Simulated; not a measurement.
Runs of the program on H. It takes space group I4/mmm (No. 139, tetragonal). Conventional cell: a = 3.383 Å, b = 3.383 Å, c = 4.117 Å, α = 90.00°, β = 90.00°, γ = 90.00°. H (site symmetry 4mm) is surrounded by 1 H at 0.74 Å.

```csv
level,cutoff (eV),gap on the mesh (eV),pressure (GPa),relaxed volume (Å³/atom)
BLYP,420,10.00,0.0,32.81
PBEsol,420,9.03,0.0,13.97
revPBE,420,9.80,0.0,24.67
LDA,420,(c),0.0,(d)
r2SCAN,500,(b),0.0,15.59
RPBE,420,(a),0.0,19.05
```

Alike in all rows: task relaxation of cell and atoms; potentials or basis built-in PAW; no spin polarisation; cell relaxed; k mesh 11 × 11 × 11; smearing fermi-dirac 0.05 eV.

Problem. Fill in the values left out.

Solution. (a) 9.54; (b) 10.35; (c) 7.39; (d) 7.70.

Caveats: the volume moved by over 15 %; odd divisions of the mesh miss points on the zone boundary, where band edges often lie, so the gap on the mesh can be too wide; the plane-wave basis is chosen anew once the cell has moved, so the energies of steps on either side of that aren't comparable; the potentials were made for another functional, which shifts forces and pressure (some runs); the PAW data sets were made with another functional, which shifts forces and pressure a little (some runs).

A k mesh can miss the band edges.

Runs at the PBE level aren't shown here.

Wall-clock times with 2 atoms in the input: LDA cell relaxation, 6 s; PBEsol cell relaxation, 7.8 s; RPBE cell relaxation, 9.3 s; revPBE cell relaxation, 13 s; r2SCAN cell relaxation, 16 s; BLYP cell relaxation, 20 s. They ran on 2 threads of Arm Neoverse V2. This isn't a like-for-like benchmark. The hosts were shared, and the program was a development build.
